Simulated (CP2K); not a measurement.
# AlAs under changes of volume

One of the cells (22.675 Å³/atom); the others are scaled copies at fixed shape and fractional positions:

```
As Al
1.0
     4.00279    0.00000    0.00000
     2.00140    3.46652    0.00000
     2.00140    1.15551    3.26826
As Al
1 1
Direct
  0.75000 0.75000 0.75000
  0.00000 0.00000 0.00000
```

```yaml
Program: CP2K 2026.2
Functional: PBEsol
Potentials_or_basis: POTENTIAL_UZH As GTH-PBE-q5, Al GTH-PBE-q3; TZVP-MOLOPT-PBE-GTH basis
Density_cutoff: 6123 eV
k_mesh: 8 × 8 × 8
Occupations: fermi-dirac, width 0.05 eV
Spin: no spin polarisation
```

```tsv
volume (Å³/atom)	energy over the lowest point (meV/atom)	pressure (GPa)	gap on the mesh (eV)
21.314	48.41	8.0	1.18
21.768	28.81	5.9	1.22
22.221	14.66	4.1	1.26
22.675	5.46	2.4	1.29
23.128	?	?	?
23.582	0.00	-0.4	1.36
24.035	2.94	-1.6	1.39
```

Problem. What does the run at 23.128 Å³/atom give?

Solution. Energy over the lowest point 0.71 meV/atom; pressure 0.9 GPa; gap on the mesh 1.33 eV.

Worked out: A Birch-Murnaghan fit of order 3 (a polynomial in V^(-2/3)) to the other rows has its minimum at 23.44 Å³/atom with B0 = V·E''(V) = 69 GPa and B' = 4.1. It gives 0.71 meV/atom at 23.128 Å³/atom, against the run's 0.71, and -dE/dV = 0.9 GPa, against 0.9. A straight line through the other rows of the gap, of slope 1.74 eV per unit of ln V, gives 1.33 eV, against the run's 1.33.

Energies are extrapolated to zero smearing.

Caveats: the potentials were made for another functional, which shifts forces and pressure; the basis of atomic orbitals isn't converged, which shifts pressures, moduli and gaps.

A mesh can miss the band edges. Spin-orbit coupling on As is left out.

Run times: 7 timed runs behind this (PBEsol single point; inputs of 2 atoms) needed 11 to 15 s of wall time each (median 12 s), on 2 threads of Arm Neoverse V2. Launch command: `OMP_NUM_THREADS=2 cp2k.psmp -i alas_eos.inp -o alas_eos.out`. The hosts were shared with other jobs, which can slow a run.
